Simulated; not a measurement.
# GeCl4 with oxygen replacing Cl: field gradients at two levels of theory

Cell: a supercell of GeCl4 (space group P2_1/c) built from a measured structure from the Crystallography Open Database (COD), with the ions relaxed around the defect (PBE).

```yaml
crystal:
  lattice:
    - [9.69000, 0.00000, 0.00000]
    - [0.00000, 12.90200, 0.00000]
    - [-2.21114, 0.00000, 9.52061]
  atoms:
    - { symbol: Ge, position: [0.27295, 0.27165, 0.67674] }
    - { symbol: Ge, position: [0.25131, 0.78948, 0.63549] }
    - { symbol: Ge, position: [0.74015, 0.04142, 0.85838] }
    - { symbol: Ge, position: [0.74981, 0.53246, 0.85761] }
    - { symbol: Ge, position: [0.74852, 0.21687, 0.35965] }
    - { symbol: Ge, position: [0.74983, 0.71215, 0.35876] }
    - { symbol: Ge, position: [0.25396, 0.46213, 0.14114] }
    - { symbol: Ge, position: [0.25434, 0.97290, 0.13093] }
    - { symbol: Cl, position: [0.30330, 0.20467, 0.47702] }
    - { symbol: Cl, position: [0.30104, 0.71627, 0.45681] }
    - { symbol: Cl, position: [0.70394, 0.45598, 0.03514] }
    - { symbol: Cl, position: [0.68438, 0.96288, 0.03125] }
    - { symbol: Cl, position: [0.68793, 0.28886, 0.53332] }
    - { symbol: Cl, position: [0.69722, 0.78963, 0.53298] }
    - { symbol: Cl, position: [0.30385, 0.06463, 0.96787] }
    - { symbol: Cl, position: [0.31125, 0.53767, 0.96798] }
    - { symbol: O, position: [0.40303, 0.25356, 0.81934] }
    - { symbol: Cl, position: [0.43444, 0.78514, 0.80514] }
    - { symbol: Cl, position: [0.56534, 0.04011, 0.68212] }
    - { symbol: Cl, position: [0.56649, 0.52818, 0.68932] }
    - { symbol: Cl, position: [0.57656, 0.22266, 0.17968] }
    - { symbol: Cl, position: [0.56933, 0.71165, 0.18673] }
    - { symbol: Cl, position: [0.43058, 0.46315, 0.31708] }
    - { symbol: Cl, position: [0.43283, 0.96712, 0.30609] }
    - { symbol: Cl, position: [0.06446, 0.20636, 0.68923] }
    - { symbol: Cl, position: [0.08298, 0.70681, 0.69506] }
    - { symbol: Cl, position: [0.92287, 0.45867, 0.79556] }
    - { symbol: Cl, position: [0.91250, 0.95823, 0.80567] }
    - { symbol: Cl, position: [0.92543, 0.29571, 0.31213] }
    - { symbol: Cl, position: [0.91859, 0.79334, 0.29780] }
    - { symbol: Cl, position: [0.07782, 0.03760, 0.19902] }
    - { symbol: Cl, position: [0.08373, 0.54671, 0.19563] }
    - { symbol: Cl, position: [0.21195, 0.43308, 0.61000] }
    - { symbol: Cl, position: [0.18861, 0.94591, 0.58834] }
    - { symbol: Cl, position: [0.80567, 0.19518, 0.91846] }
    - { symbol: Cl, position: [0.80675, 0.69053, 0.91146] }
    - { symbol: Cl, position: [0.80521, 0.05858, 0.40964] }
    - { symbol: Cl, position: [0.81505, 0.55734, 0.41600] }
    - { symbol: Cl, position: [0.18608, 0.30830, 0.08547] }
    - { symbol: Cl, position: [0.19991, 0.81645, 0.06395] }
```

Sites (sets of like atoms) are named by element and the number of their first atom in this list.

First run. Computed with an electronic-structure code: DFT, PBE, plane waves and PAW, scalar-relativistic, 420 eV cutoff, Γ-centred 2×2×2 k-points, Fermi–Dirac smearing 0.01 eV, cell charge -1.

```csv
site,atom,V_zz (10²¹ V/m²),η
Ge1,1,-14.58,0.04
Ge2,2,-0.91,0.33
Ge3,3,-1.49,0.84
Ge6,6,-0.48,0.58
O,17,13.42,0.11
Cl18,18,27.4,0.02
Cl19,19,28.3,0.02
Cl20,20,27.8,0.03
Cl22,22,27.6,0.02
Cl23,23,27.7,0.03
Cl33,33,22.5,0.05
Cl34,34,28.1,0.00
Cl39,39,28.4,0.02
Cl40,40,26.6,0.01
```

Second run. The same atoms and settings, except that the functional is r2SCAN and the cutoff is 500 eV.

Task: What does the second run give?

Result: 

```csv
site,atom,V_zz,η,change of V_zz
Ge1,1,-15.41,0.04,-0.83
Ge2,2,-0.95,0.32,-0.04
Ge3,3,-1.58,0.84,-0.09
Ge6,6,-0.51,0.56,-0.03
O,17,13.69,0.09,+0.27
Cl18,18,26.9,0.02,-0.51
Cl19,19,27.8,0.03,-0.53
Cl20,20,27.3,0.03,-0.52
Cl22,22,27.1,0.02,-0.52
Cl23,23,27.2,0.02,-0.52
Cl33,33,22.2,0.05,-0.33
Cl34,34,27.6,0.00,-0.50
Cl39,39,27.9,0.02,-0.51
Cl40,40,26.2,0.01,-0.36
```

The largest change of V_zz is on Ge1, from -14.58 to -15.41. In per cent, |V_zz| changes by +4 to +6 on Ge, -2 to -1 on Cl, +2 on O (all sites that start above 0.5). The table leaves out 26 of the 40 sites, with |V_zz| up to 29.22; their tensors move by 0.50 at most along any direction. The statements above cover all sites.

The defect repeats with the cell of 40 atoms, so it feels its images: sites between two images don't show the values beside a lone defect, and zeros or small values of η there can come from the images' arrangement. Cl and Ge carry a gradient in the pure host already, so the values there aren't the defect's effect alone. A uniform background compensates the cell's charge.

Time and hardware: of two timed runs behind this (inputs of 40 atoms), the shorter took 2.3 min of wall time and the longer 8.7 min, on 4 threads of Arm Neoverse V1. Launch command: `dft run input.yaml --threads 4 --pin off --max-ram 8192MiB --backend cpu --events-out ev --progress --plain --runs-dir out`. The machines were shared with other jobs. The program was a development build.
